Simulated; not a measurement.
# HfO2 with arsenic replacing O: Gradients around a point defect

Defect: arsenic replacing O, cell charge -1, 24 atoms; a supercell of HfO2 (fluorite type, Fm-3m) built from a COD entry, with the ions relaxed around the defect (PBE).

Space group F-43m (No. 216); a = 10.2300 Å.

```
site  Wyckoff  site symmetry       x       y       z
 Hf1      16e            .3m  0.3664  0.1336  0.3664
 Hf4      16e            .3m  0.8782  0.8782  0.6218
  As       4a           -43m  0.5000  0.0000  0.5000
 O10      24g           2.mm  0.7500  0.0055  0.7500
 O16       4b           -43m  0.0000  0.5000  0.0000
 O17       4d           -43m  0.7500  0.7500  0.7500
 O18      24f           2.mm  0.0000  0.7348  0.0000
 O24       4c           -43m  0.2500  0.2500  0.2500
```

One atom of each set is listed; the run and its k-mesh use a cell of 24 atoms with edges of 7.23, 7.23, 7.23 Å.

Method: Kohn–Sham DFT, PBE, plane waves and PAW, scalar-relativistic, 420 eV cutoff, Γ-centred 3×3×3 k-points, Fermi–Dirac smearing 0.01 eV, cell charge -1.

C_Q = eQV_zz/h, which is 24.18 MHz for Q = 1 b and V_zz = 10²¹ V/m²; η = (V_xx − V_yy)/V_zz.

Moments used: Q(75As) = 311.0 mb; Q(177Hf) = 3365 mb; Q(17O) = -25.58 mb.

Question: List the sites by distance from the defect with their parameters.

Answer: The run is not spin-polarised.

```csv
site,atoms alike,distance (Å),to the next image (Å),V_zz (10²¹ V/m²),η,C_Q (MHz)
As,1,0.00,7.23,0.00,–,0
Hf1,4,2.37,5.47,-22.4,0.00,-1823
O18,6,2.71,5.65,-1.56,0.63,0.966
O10,6,3.62,3.62,0.55,0.51,-0.343
Hf4,4,4.25,4.25,0.54,0.00,43.7
O17,1,4.43,4.43,0.00,–,0
O16,1,5.12,5.12,0.00,–,0
```

The nearest sites are listed, then the nearest (where missing) and the farthest of each element: 7 of 8 sites.

In the pure host every site is cubic and has no gradient, so all of these come from the defect and its images.

The impurity has 4 Hf at 2.37 Å.

The defect repeats with the cell of 24 atoms, so it feels its images. O10, Hf4, O17 and O16 lie about as near to a second image as to the first, so V_zz and η there (zeros too) aren't those beside a lone defect. The relaxation keeps the site symmetry -43m of the start, so the impurity can't leave its site; a start off the site could end lower. This high-symmetry form of HfO2 is unstable when cold, to shifts of the oxygen columns, towards the tetragonal form. The symmetry of the cell holds that distortion back, wholly or in part, and it would change the field gradients, the more the larger the distortion. A uniform background compensates the cell's charge. Without spin–orbit coupling the gradients at and beside Hf can be off by some per cent, at some sites by more. The cell keeps the host's lattice, and with the defect in it the PBE pressure is 15 GPa (in a charged cell this depends on the convention for the mean potential).

The relaxation (6 steps) took 2.5 min of wall time (2.5 min of CPU time) and 0.82 GiB at its peak, on 1 thread of Arm Neoverse V2 (aarch64; 8 cores open to the job, memory cap 3.0 GiB, no GPU), a shared host with a load of 0.6 a core.
